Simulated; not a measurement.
LaP:

```
La P
1.0
     0.00000    3.01250    3.01250
     3.01250    0.00000    3.01250
     3.01250    3.01250    0.00000
La P
1 1
Cartesian
  0.0000 0.0000 0.0000
  3.0125 3.0125 3.0125
```

* Program: an electronic-structure code
* Task: relaxation of cell and atoms
* Functional: LDA
* Potentials or basis: all-electron LAPW, scalar-relativistic
* Basis error allowed: 0.001 eV/atom
* k mesh: 8 × 8 × 8
* Occupations: fermi-dirac, width 0.05 eV
* Spin: no spin polarisation

At the start: volume 27.34 Å³/atom.

Problem. Where does the relaxation end?

Solution. Over 4 steps the energy falls by 11.9 meV/atom and the volume is 26.19 Å³/atom (-4.2 %); space group Fm-3m (No. 225, to 0.05 Å).

Step by step:
```csv
step,energy change (eV),largest force (eV/Å),volume (Å³)
1,0.0000,0.0000,54.68
2,-0.0236,0.0000,52.54
3,-0.0238,0.0000,52.38
4,-0.0238,0.0000,52.38
```

Final structure:
```yaml
crystal:
  lattice:
    - [0.00000, 2.96971, 2.96971]
    - [2.96971, 0.00000, 2.96971]
    - [2.96971, 2.96971, 0.00000]
  atoms:
    - { symbol: La, position: [0.00000, 0.00000, 0.00000] }
    - { symbol: P, position: [0.50000, 0.50000, 0.50000] }
```

Run time: the LDA cell relaxation behind this (2 atoms in its input) needed 7.7 s of wall time on 2 threads of Arm Neoverse V2, with a peak memory of 0.27 GiB. Command: `dft run input.yaml --threads 2 --pin off --max-ram 6144MiB --backend cpu --events-out ev --progress --plain --runs-dir out`. The host was shared, so the time is rough. The program was a development build.
